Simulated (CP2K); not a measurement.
**ScCd under changes of volume**

One of the cells (21.924 Å³/atom); the others are scaled copies at fixed shape and fractional positions:

```
Cd Sc
1.0
     3.52626    0.00000    0.00000
     0.00000    3.52626    0.00000
     0.00000    0.00000    3.52626
Cd Sc
1 1
Direct
  0.00000 0.00000 0.00000
  0.50000 0.50000 0.50000
```

The cell comes from a database or a generator and needn't be the stable form of this composition.

| Property | Result |
| --- | --- |
| Program | CP2K 2026.2 |
| Functional | PBE |
| Potentials or basis | POTENTIAL_UZH Cd GTH-PBE-q12, Sc GTH-PBE-q11; TZVP-MOLOPT-PBE-GTH basis |
| Density cutoff | 6123 eV |
| k mesh | 8 × 8 × 8 |
| Occupations | fermi-dirac, width 0.05 eV |
| Spin | no spin polarisation |

```csv
volume (Å³/atom),energy over the lowest point (meV/atom),pressure (GPa)
20.608,?,?
21.047,15.59,4.3
21.485,6.13,2.6
21.924,1.09,1.1
22.362,0.00,-0.3
22.801,2.47,-1.5
23.239,8.13,-2.6
```

Q: What does the run at 20.608 Å³/atom give?

A: Energy over the lowest point 29.97 meV/atom; pressure 6.2 GPa.

Worked out: A Birch-Murnaghan fit of order 3 (a polynomial in V^(-2/3)) to the other rows has its minimum at 22.27 Å³/atom with B0 = V·E''(V) = 67 GPa and B' = 4.5. It gives 29.99 meV/atom at 20.608 Å³/atom, against the run's 29.97, and -dE/dV = 6.2 GPa, against 6.2.

Energies are extrapolated to zero smearing.

Caveats: the basis of atomic orbitals isn't converged, which shifts pressures, moduli and gaps.

Cost: 7 timed runs behind this (PBE single point; inputs of 2 atoms) needed 44 to 72 s of wall time each (median 66 s), on one thread of Arm Neoverse V1. Launch command: `OMP_NUM_THREADS=1 cp2k.psmp -i sccd_eos.inp -o sccd_eos.out`. The hosts were shared, so the times are rough.
